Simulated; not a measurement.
# SnAu5 under changes of volume

One of the cells (17.880 Å³/atom); the others are scaled copies at fixed shape and fractional positions:

```
Au Sn
1.0
     2.54600    1.46993    4.77767
    -2.54600    1.46993    4.77767
     0.00000   -2.93987    4.77767
Au Sn
5 1
Cartesian
  -1.6618 0.0000 7.1665
  0.8309 1.4391 7.1665
  0.8309 -1.4391 7.1665
  0.0000 0.0000 4.7399
  0.0000 0.0000 9.5931
  0.0000 0.0000 0.0000
```

* Program: an electronic-structure code
* Functional: PBE
* Potentials or basis: built-in PAW
* Cutoff: 420 eV (not typed: the program's choice for these potentials)
* k mesh: 6 × 6 × 6
* Occupations: fermi-dirac, width 0.05 eV
* Spin: no spin polarisation

```csv
volume (Å³/atom),energy over the lowest point (meV/atom),pressure (GPa),largest force (eV/Å)
16.807,114.97,19.7,0.178
17.165,75.98,15.3,0.144
17.523,46.28,11.4,0.114
17.880,?,?,?
18.238,10.42,4.9,0.061
18.595,2.43,2.3,0.047
18.953,0.00,-0.1,0.047
```

What does the run at 17.880 Å³/atom give?

Energy over the lowest point 24.75 meV/atom; pressure 8.0 GPa; largest force 0.086 eV/Å.

Worked out: A Birch-Murnaghan fit of order 3 (a polynomial in V^(-2/3)) to the other rows has its minimum at 18.94 Å³/atom with B0 = V·E''(V) = 117 GPa and B' = 5.7 at fixed shape and positions, which overstates the stiffness. It gives 24.78 meV/atom at 17.880 Å³/atom, against the run's 24.75, and -dE/dV = 8.0 GPa, against 8.0.

Energies are extrapolated to zero smearing.

Timing: 7 timed runs behind this (PBE single point; inputs of 6 atoms) took 11 to 15 s of wall time each (median 11 s), on 2 threads of Arm Neoverse V1. Launch command: `dft run input.yaml --threads 2 --pin off --max-ram 5120MiB --backend cpu --events-out ev --progress --plain --runs-dir out`. The hosts were shared, so the times are rough. The program was a development build.
